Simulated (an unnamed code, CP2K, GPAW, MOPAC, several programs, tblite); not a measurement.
## FeSe₂ (Pnnm) from semi-empirical methods to plane-wave DFT

FeSe₂ (Pnnm) from a database structure, relaxed with r2SCAN in the unnamed code, was computed with several methods. The symmetry is Pnnm (No. 58, orthorhombic); a = 4.783 Å, b = 5.759 Å, c = 3.583 Å in the conventional setting, 16.45 Å³ an atom. Fe is surrounded by 6 Se at 2.36–2.38 Å; Se is surrounded by 3 Fe at 2.36–2.38 Å and 1 Se at 2.53 Å. The values are computed, spin-unpolarised, and not measurements.

```xyz
6
Lattice="4.7826 0.0000 0.0000 0.0000 5.7593 0.0000 0.0000 0.0000 3.5829" Properties=species:S:1:pos:R:3 pbc="T T T"
Fe    0.0000    0.0000    0.0000
Fe    2.3913    2.8797    1.7915
Se    1.0206    2.1294    0.0000
Se    3.7620    3.6299    0.0000
Se    3.4119    0.7502    1.7915
Se    1.3707    5.0091    1.7915
```

Gaps and times are for a single point on this cell; volume and bulk modulus come from each method's own relaxation or energy curve at fixed shape, which is too stiff where a cell has free coordinates or axes. Times are rough, from shared hosts (Arm Neoverse V2), and each method has its own mesh and cell size. A double dagger marks a value from a curve with shape and coordinates held. PM7 (MOPAC): levels, charges or heat of formation failed a check of plausibility, so no values are given. The energy curve of GFN2-xTB (tblite) is jagged, so its SCF state, and with it the gap, is in doubt. PM7 (MOPAC), GFN1-xTB (tblite), GFN2-xTB (tblite) treat a cluster of cells at its zone centre, which samples few k points: where these miss a band edge, the gap comes out too large for that reason alone. Gaps from k meshes are read at a limited set of points (mesh, symmetry points, PBE's band edges), so each method's own least gap may be somewhat smaller. xTB and the PM methods were fitted mostly to molecules, and can miss a solid's gap by electronvolts. Minimal bases can be far off for gaps. The open d shell was run without spin, which may not be the ground state of these methods, hybrids least of all. GLLB-SC's gap includes the derivative discontinuity. d marks a direct gap, i an indirect one (no mark: not told apart), a dash a value that wasn't computed or didn't pass its checks.

```tsv
method	kind	gap (eV)	own volume (Å³/atom)	bulk modulus (GPa)	atoms computed	processor time
light PBE (260 eV, its own mesh)	light plane-wave	0.25 i	–	–	6	2.9 s
GFN1-xTB (tblite)	tight binding	0.29	15.26‡	107‡	72	–
GFN2-xTB (tblite)	tight binding	0.97	–	–	72	–
PBE/SZV (CP2K)	small basis	0.47 i	–	–	6	–
PBE	semilocal	0.34 i	16.65	121‡	6	19 s
PBE/DZVP (CP2K)	small basis	0.39 i	16.87‡	119‡	6	–
r2SCAN	semilocal	0.79 i	16.45	125‡	6	50 s
GLLB-SC (GPAW)	model potential	0.86	–	–	6	–
PM7 (MOPAC)	semi-empirical	–	–	–	72	–
```

Volumes against r2SCAN's: PBE +1.2 %.

Spin-orbit coupling is left out.
